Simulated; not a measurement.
(100) slab cut from the bulk of HfS₂, 15 Å of vacuum:

```xyz
12
Lattice="3.5923 0.0000 0.0000 0.0000 5.9463 0.0000 0.0000 0.0000 26.4069" Properties=species:S:1:pos:R:3 pbc="T T T"
Hf    1.7961    0.0000    7.5000
S     0.0000    4.4966    8.5370
S     1.7961    1.4497    9.5740
Hf    0.0000    0.0000   10.6110
S     1.7961    4.4966   11.6480
S     0.0000    1.4497   12.6850
Hf    1.7961    0.0000   13.7220
S     0.0000    4.4966   14.7590
S     1.7961    1.4497   15.7960
Hf    0.0000    0.0000   16.8330
S     1.7961    4.4966   17.8700
S     0.0000    1.4497   18.9069
```

Level of theory: DFT PBEsol, scalar-relativistic, plane waves, PAW. Settings: cutoff 420 eV, Γ-centred mesh 7×5×1 on the computed 12-atom cell, Gaussian smearing of 0.05 eV; no spin polarisation. A dipole correction removes the field between periodic images along c.

This base run converges in 17 iterations with a largest force of 1.924 eV/Å and a work function of 6.94 eV on the top face.

One setting at a time is then changed, some of them on purpose to poor values; changes count from the base run, energies are extrapolated to zero smearing, γ keeps the base's bulk energy, atoms stay where they are, and risky runs are capped at 50 to 100 iterations. The base run carries 0.00 μB a cell. Where the moment changes much, the run ended in another magnetic state, and its other changes belong to that and not to the setting alone.

(1) What happens with k mesh 7×5×3?

(2) What happens with n_extra_bands = 1?

(3) What happens with spin: collinear?

(4) What happens with field of 4.0 V/Å along c?

(5) What happens with the slab thinned to 6 atoms (same faces, atoms at the bulk's places)?

Spin-orbit coupling is left out, which matters for the bands of heavy elements. In some of the runs (field 4.0, vacuum 7) charge leaks into the vacuum, so their work functions can be off.

Results:

(1) It converges in 15 iterations; ΔE (meV/atom) 0.0, Δγ (J/m²) 0.000, Δφ top (eV) 0.00, largest force (eV/Å) 1.924, largest change of a force (eV/Å) 0.000, moment (μB a cell) 0.00.

(2) It converges in 18 iterations; ΔE (meV/atom) 0.0, Δγ (J/m²) 0.000, Δφ top (eV) 0.00, largest force (eV/Å) 1.924, largest change of a force (eV/Å) 0.000, moment (μB a cell) 0.00.

(3) It converges in 31 iterations; ΔE (meV/atom) -15.7, Δγ (J/m²) -0.070, Δφ top (eV) -0.13, largest force (eV/Å) 2.313, largest change of a force (eV/Å) 0.554, moment (μB a cell) 3.23.

(4) It converges in 36 iterations; ΔE (meV/atom) -1017.9, largest force (eV/Å) 1.768, largest change of a force (eV/Å) 0.759, moment (μB a cell) 0.00. The vacuum level falls under the Fermi level and electrons spill into the vacuum, so these numbers aren't the slab's own response.

(5) It converges in 14 iterations; ΔE (meV/atom) +557.4, Δγ (J/m²) -0.219, Δφ top (eV) -0.11, largest force (eV/Å) 3.218, moment (μB a cell) 0.00.

Cost: 10 runs of about 11 core-minutes in all, on AMD EPYC 9R45 (Zen 5) (shared hosts).